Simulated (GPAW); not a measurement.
Wanted: an ASE script for a GPAW 26.7.0 run.

- Task: single point
- Functional: TB-mBJ
- Potentials or basis: GPAW PAW data sets for LDA (gpaw-data 1.2.1)
- Cutoff: 600 eV
- Basis: pw
- k mesh: 6 × 6 × 2
- Occupations: fermi-dirac, width 0.05 eV
- Spin: no spin polarisation
- Ranks: 4
- Maxiter: 150

HgTe:

```xyz
6
Lattice="4.6554 0.0000 0.0000 -2.3277 4.0317 0.0000 0.0000 0.0000 10.4232" Properties=species:S:1:pos:R:3 pbc="T T T"
Hg    3.1837    0.0000    3.4744
Hg   -1.5918    2.7571    6.9488
Hg    0.7359    1.2746    0.0000
Te    2.3949    0.0000    8.6860
Te   -1.1974    2.0740    1.7372
Te    1.1303    1.9577    5.2116
```

Measurements of this composition are mostly on another form, of space group No. 216.

One way to write it, as run:

run.py

```python
from ase import Atoms
from ase.dft.bandgap import bandgap
from ase.io import write
from ase.parallel import parprint
from gpaw import GPAW, PW

atoms = Atoms(['Hg', 'Hg', 'Hg', 'Te', 'Te', 'Te'],
              cell=[[4.6554375016, 0.0, 0.0],
                    [-2.3277187508, 4.0317271421, 0.0],
                    [0.0, 0.0, 10.42318864]],
              scaled_positions=[[0.68385847, 0.0, 0.3333333333],
                                [0.0, 0.68385847, 0.6666666667],
                                [0.31614153, 0.31614153, 0.0],
                                [0.51442905, 0.0, 0.8333333333],
                                [0.0, 0.51442905, 0.1666666667],
                                [0.48557095, 0.48557095, 0.5]],
              pbc=True)

calc = GPAW(mode=PW(600),
            xc='TB09',
            kpts={'size': (6, 6, 2), 'gamma': True},
            occupations={'name': 'fermi-dirac', 'width': 0.05},
            nbands=44,
            convergence={'density': 1e-05, 'energy': 1e-05},
            eigensolver='cg',
            maxiter=150,
            txt='gpaw.txt')
atoms.calc = calc
energy = atoms.get_potential_energy()
calc.write('gs.gpw')
write('result.traj', atoms)
parprint('Fermi level:', round(calc.get_fermi_level(), 4), 'eV')
parprint(f'Gap: {bandgap(calc)[0]:.4f} eV, direct: {bandgap(calc, direct=True)[0]:.4f} eV')
```

Potentials or basis: GPAW PAW data sets for LDA (gpaw-data 1.2.1), pw.

Run with:

```console
$ OMP_NUM_THREADS=1 mpirun -n 4 gpaw python run.py
```

Results of the run:

The band gap on the k mesh is 0.97 eV, indirect (least direct gap 1.16 eV).

Caveat: a model potential gives levels but no total energy; spin-orbit coupling is left out, which moves the levels of the heavy elements.

It took 6.4 min on 4 MPI ranks on Intel(R) Xeon(R) Platinum 8488C (Sapphire Rapids), with other jobs on the host, peak memory 0.45 GiB a rank.
